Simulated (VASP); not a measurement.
# LaScO3 (Pnma) in VASP: a series of runs, part 2 of 2

VASP 6.6.1.

## (3) Relaxation of cell and atoms, LDA

This run uses another cell than the first one, of 13.31 Å³/atom.

Contents of INCAR:

```
SYSTEM = LaScO3
  PREC = Accurate
  ENCUT = 600
  EDIFF = 1E-7
  ISMEAR = 0
  SIGMA = 0.01
  LREAL = .False.
  LASPH = .True.
  NELM = 200
  ALGO = Normal
  ISIF = 3
  LWAVE = .False.
  LCHARG = .False.
  IBRION = 2
  NSW = 100
  EDIFFG = -0.01
  GGA_COMPAT = .False.
  NELMIN = 4
  LMAXMIX = 6
```

Contents of KPOINTS:

```
regular mesh
0
Gamma
  3 2 3
  0 0 0
```

Contents of POSCAR:

```
LaScO3
1.0
    5.7907000000      0.0000000000      0.0000000000
    0.0000000000      8.0945000000      0.0000000000
    0.0000000000      0.0000000000      5.6803000000
La Sc O
4 4 12
Direct
    0.4572000000      0.2500000000      0.4900000000
    0.5428000000      0.7500000000      0.5100000000
    0.0428000000      0.7500000000      0.9900000000
    0.9572000000      0.2500000000      0.0100000000
    0.0000000000      0.5000000000      0.5000000000
    0.0000000000      0.0000000000      0.5000000000
    0.5000000000      0.5000000000      0.0000000000
    0.5000000000      0.0000000000      0.0000000000
    0.0277000000      0.2500000000      0.5968000000
    0.9723000000      0.7500000000      0.4032000000
    0.4723000000      0.7500000000      0.0968000000
    0.5277000000      0.2500000000      0.9032000000
    0.2042000000      0.4479000000      0.2073000000
    0.7958000000      0.9479000000      0.7927000000
    0.2958000000      0.5521000000      0.7073000000
    0.7042000000      0.0521000000      0.2927000000
    0.7958000000      0.5521000000      0.7927000000
    0.2042000000      0.0521000000      0.2073000000
    0.7042000000      0.4479000000      0.2927000000
    0.2958000000      0.9479000000      0.7073000000
```

Potentials or basis: VASP PAW LDA potentials, release 64 (La, Sc_sv, O).

On the command line:

```sh
$ cat potpaw_LDA.64/La/POTCAR potpaw_LDA.64/Sc_sv/POTCAR potpaw_LDA.64/O/POTCAR > POTCAR
$ mpirun -np 1 vasp_std > vasp.out
```

OUTCAR:

```text
SYSTEM = LaScO3
   PREC = Accurate
   ENCUT = 600
   EDIFF = 1E-7
   ISMEAR = 0
   LREAL = .False.
   LASPH = .True.
   NELM = 200
   ISIF = 3
   IBRION = 2
   NSW = 100
   EDIFFG = -0.01
   NELMIN = 4

 ion  position               nearest neighbor table
   1  0.457  0.250  0.490-  12 2.38  16 2.42  19 2.42   9 2.56  18 2.70  13 2.70   5 3.33   6 3.33
                             7 3.45   8 3.45   7 3.54   8 3.54
   2  0.543  0.750  0.510-  11 2.38  15 2.42  20 2.42  10 2.56  17 2.70  14 2.70   5 3.33   6 3.33
                             7 3.45   8 3.45   7 3.54   8 3.54
   3  0.043  0.750  0.990-  10 2.38  14 2.42  17 2.42  11 2.56  15 2.70  20 2.70   7 3.33   8 3.33
                             5 3.45   6 3.45   5 3.54   6 3.54
   4  0.957  0.250  0.010-   9 2.38  13 2.42  18 2.42  12 2.56  16 2.70  19 2.70   7 3.33   8 3.33
                             5 3.45   6 3.45   5 3.54   6 3.54
   5  0.000  0.500  0.500-  17 2.08  13 2.08   9 2.10  10 2.10  19 2.12  15 2.12   1 3.33   2 3.33
                             3 3.45   4 3.45   4 3.54   3 3.54
[... 508 lines left out ...]

 E-fermi :   5.3331     XC(G=0): -11.7723

 val. band max:        5.1870485638   @ k =   0.0000   0.0000   0.0000
 cond. band min:       9.0625274944   @ k =   0.0000   0.0000   0.0000
 fundamental gap:      3.8754789306
 Fermi energy:         5.3330522639

 k-point     1 :       0.0000    0.0000    0.0000
  band No.  band energies     occupation
      1     -40.7812      2.00000
      2     -40.7773      2.00000
      3     -40.7739      2.00000
      4     -40.7702      2.00000
      5     -24.3178      2.00000
      6     -24.2813      2.00000
[... 749 lines left out ...]
     91      10.2888      0.00000
     92      10.2888      0.00000
 [bands above 92 left out]

------------------------ aborting loop because EDIFF is reached ----------------------------------------

  FORCE on cell =-STRESS in cart. coord.  units (eV):
  Direction    XX          YY          ZZ          XY          YZ          ZX
  --------------------------------------------------------------------------------------
  -------------------------------------------------------------------------------------
  Total       -0.0364428     -0.0671889     -0.1045084      0.0000000      0.0000000      0.0000000
  in kB       -0.2286663     -0.4215870     -0.6557541      0.0000000      0.0000000      0.0000000
  external PRESSURE =      -0.4353358 kB  Pullay stress =       0.0000000 kB
[... 35 lines left out ...]
  FREE ENERGIE OF THE ION-ELECTRON SYSTEM (eV)
  ---------------------------------------------------
  free  energy   TOTEN  =      -191.1106978025 eV

  energy  without entropy=     -191.1106978025  energy(sigma->0) =     -191.11069780

 reached required accuracy - stopping structural energy minimisation
```

OSZICAR:

```text
N       E                     dE             d eps       ncg     rms          rms(c)
DAV:   1     0.329913271594E+04    0.32991E+04   -0.64866E+04  1600   0.282E+03
[... 168 lines left out ...]
DAV:   1    -0.191110744632E+03   -0.12002E-03   -0.21835E-02  2344   0.796E-01    0.899E-02
DAV:   2    -0.191110729539E+03    0.15094E-04   -0.15305E-03  2760   0.280E-01    0.474E-02
DAV:   3    -0.191110702183E+03    0.27356E-04   -0.24980E-04  2704   0.813E-02    0.169E-02
DAV:   4    -0.191110698697E+03    0.34859E-05   -0.45845E-05  2848   0.379E-02    0.940E-03
DAV:   5    -0.191110697819E+03    0.87755E-06   -0.57669E-06  2872   0.134E-02    0.444E-03
DAV:   6    -0.191110697796E+03    0.23541E-07   -0.12159E-06  2448   0.611E-03    0.163E-03
DAV:   7    -0.191110697803E+03   -0.68121E-08   -0.22898E-07  1392   0.388E-03
  14 F= -.19111070E+03 E0= -.19111070E+03  d E =-.731714E-04
```

CONTCAR:

```text
LaScO3
   1.00000000000000
     5.7188289394292786    0.0000000000000000    0.0000000000000000
     0.0000000000000000    7.9700967170002901    0.0000000000000000
    -0.0000000000000000    0.0000000000000000    5.6020888964724866
  La              Sc              O
     4     4    12
Direct
     0.4539318613018924    0.2500000000000000    0.4883796692652665
     0.5460681386981076    0.7500000000000000    0.5116203307347336
     0.0460681386981075    0.7500000000000000    0.9883796692652664
     0.9539318613018924    0.2500000000000000    0.0116203307347335
     0.0000000000000000    0.5000000000000000    0.5000000000000000
     0.0000000000000000    0.0000000000000000    0.5000000000000000
[... 12 lines left out ...]
     0.7041887120862498    0.4465620547354422    0.2956580096947713
     0.2958112879137502    0.9465620547354423    0.7043419903052358

  0.00000000E+00  0.00000000E+00  0.00000000E+00
  0.00000000E+00  0.00000000E+00  0.00000000E+00
  0.00000000E+00  0.00000000E+00  0.00000000E+00
  0.00000000E+00  0.00000000E+00  0.00000000E+00
  0.00000000E+00  0.00000000E+00  0.00000000E+00
  0.00000000E+00  0.00000000E+00  0.00000000E+00
[... 12 lines left out ...]
  0.00000000E+00  0.00000000E+00  0.00000000E+00
  0.00000000E+00  0.00000000E+00  0.00000000E+00
```

It took 53 min on 1 thread of AMD EPYC 9R45 (Zen 5), shared host; peak memory 0.41 GiB.

Results:

```
Free energy                           : -191.1107 eV
Relaxed volume                        : 12.77 Å³/atom
Relaxed cell                          : a = 5.719 Å, b = 7.970 Å, c = 5.602 Å, α = 90.00°, β = 90.00°, γ = 90.00°
Space group after relaxing (to 0.1 Å) : Pnma (No. 62)
Energy gained by relaxing             : 14.9 meV/atom
Ionic steps                           : 14
Pressure after relaxing               : 0.0 GPa
Largest force after relaxing          : 0.006 eV/Å
Band gap on the k mesh                : 3.88 eV
```

Forces on the atoms (eV/Å):
```
La  -0.005  0.000  0.002
La   0.005  0.000 -0.002
La   0.005  0.000  0.002
La  -0.005  0.000 -0.002
Sc   0.000  0.000  0.000
Sc   0.000  0.000  0.000
Sc   0.000  0.000  0.000
Sc   0.000  0.000  0.000
O   -0.003  0.000 -0.006
O    0.003  0.000  0.006
O    0.003  0.000 -0.006
O   -0.003  0.000  0.006
O    0.001  0.006 -0.003
O   -0.001  0.006  0.003
O   -0.001 -0.006 -0.003
O    0.001 -0.006  0.003
O   -0.001 -0.006  0.003
O    0.001 -0.006 -0.003
O    0.001  0.006  0.003
O   -0.001  0.006 -0.003
```

Step by step:
```
step  energy change (eV)  largest force (eV/Å)  pressure (GPa)  volume (Å³)
   1              0.0000                0.2423           -7.35       266.25
   2              0.0475                0.1475            9.60       243.41
   3             -0.2787                0.1509            0.05       254.92
   4             -0.2787                0.1505            0.20       254.70
   5             -0.2884                0.1011            0.17       254.74
   6             -0.2898                0.0882            0.16       254.76
   7             -0.2934                0.0660           -0.13       255.23
   8             -0.2949                0.0473           -0.43       255.73
   9             -0.2967                0.0445            0.04       255.16
  10             -0.2967                0.0446            0.12       255.07
  11             -0.2973                0.0295            0.09       255.14
  12             -0.2976                0.0124            0.04       255.23
  13             -0.2976                0.0118            0.04       255.24
  14             -0.2976                0.0063           -0.04       255.34
```

Final structure:
```cif
data_structure
_symmetry_space_group_name_H-M 'P 1'
_symmetry_Int_Tables_number 1
_cell_length_a 5.7188
_cell_length_b 7.9701
_cell_length_c 5.6021
_cell_angle_alpha 90.000
_cell_angle_beta 90.000
_cell_angle_gamma 90.000
_cell_volume 255.34
loop_
_atom_site_label
_atom_site_type_symbol
_atom_site_fract_x
_atom_site_fract_y
_atom_site_fract_z
_atom_site_occupancy
La1 La 0.45393 0.25000 0.48838 1
La2 La 0.54607 0.75000 0.51162 1
La3 La 0.04607 0.75000 0.98838 1
La4 La 0.95393 0.25000 0.01162 1
Sc1 Sc 0.00000 0.50000 0.50000 1
Sc2 Sc 0.00000 0.00000 0.50000 1
Sc3 Sc 0.50000 0.50000 0.00000 1
Sc4 Sc 0.50000 0.00000 0.00000 1
O1 O 0.03325 0.25000 0.60014 1
O2 O 0.96675 0.75000 0.39986 1
O3 O 0.46675 0.75000 0.10014 1
O4 O 0.53325 0.25000 0.89986 1
O5 O 0.20419 0.44656 0.20434 1
O6 O 0.79581 0.94656 0.79566 1
O7 O 0.29581 0.55344 0.70434 1
O8 O 0.70419 0.05344 0.29566 1
O9 O 0.79581 0.55344 0.79566 1
O10 O 0.20419 0.05344 0.20434 1
O11 O 0.70419 0.44656 0.29566 1
O12 O 0.29581 0.94656 0.70434 1
```

Caveat: spin-orbit coupling is left out, which moves the levels of the heavy elements; an odd mesh through Γ misses points on the zone boundary, where band edges can lie.
